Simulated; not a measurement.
## Te$_{4}$Mo$_{3}$: experiment and calculation

**Measured values to compare with.**

From “Superconducting properties of pseudobinary telluride Chevrel Phase Mo4Re2Te8”, 2022, arxiv:2206.02515, for a bulk crystal of Te4Mo3: lattice constant a 10.179 ± 0.001 Å; lattice constant c 11.674 ± 0.002 Å.

The runs below are set against these values where they give the same quantity.

Computed with an electronic-structure code, DFT PBE, scalar-relativistic, plane waves, PAW.

Cutoff 420 eV; k points 6×6×6 on the computed 14-atom cell (Γ-centred); Gaussian smearing, width 0.10 eV; no spin polarisation.

Relaxed structure, symmetry kept:

```
CELL_PARAMETERS angstrom
5.16954 2.98463 3.99020
-5.16954 2.98463 3.99020
0.00000 -5.96927 3.99020
ATOMIC_POSITIONS crystal
Te 0.28502 0.28502 0.28502
Te 0.71498 0.71498 0.71498
Te 0.88259 0.61762 0.24073
Te 0.24073 0.88259 0.61762
Te 0.61762 0.24073 0.88259
Te 0.11741 0.38238 0.75927
Te 0.75927 0.11741 0.38238
Te 0.38238 0.75927 0.11741
Mo 0.95315 0.25263 0.08087
Mo 0.08087 0.95315 0.25263
Mo 0.25263 0.08087 0.95315
Mo 0.04685 0.74737 0.91913
Mo 0.91913 0.04685 0.74737
Mo 0.74737 0.91913 0.04685
```

| Quantity | Value |
| --- | --- |
| Space group | R-3 (No. 148) |
| Volume per atom | 26.39 Å³ |
| Formation energy from the elements' standard states (uncorrected) | -0.247 eV/atom |
| Kohn–Sham band gap | none (metal) |
| Density of states at the Fermi level | 1.55 states/eV per cell |
| Löwdin character within 0.5 eV of the Fermi level | Mo 4d 56 %, Te 5p 40 % |

Spin-orbit coupling is left out, which matters for the bands of heavy elements.

Against the measured lattice constant a of Te4Mo3, 10.179 Å (quoted in the paper above), the calculated 10.339 Å is off by +1.6 %. Measured lattice constant c of Te4Mo3: 11.674 Å (quoted in the paper above). This calculation gives 11.971 Å (+2.5 %). The calculation is for 0 K without zero-point motion.

The bands only touch here, so at this level the crystal is a zero-gap semiconductor or semimetal, not an ordinary metal; spin–orbit coupling, left out, can open or move such a gap.

Cost: 1 run of about 23 core-minutes, on Arm Neoverse N1 (shared hosts).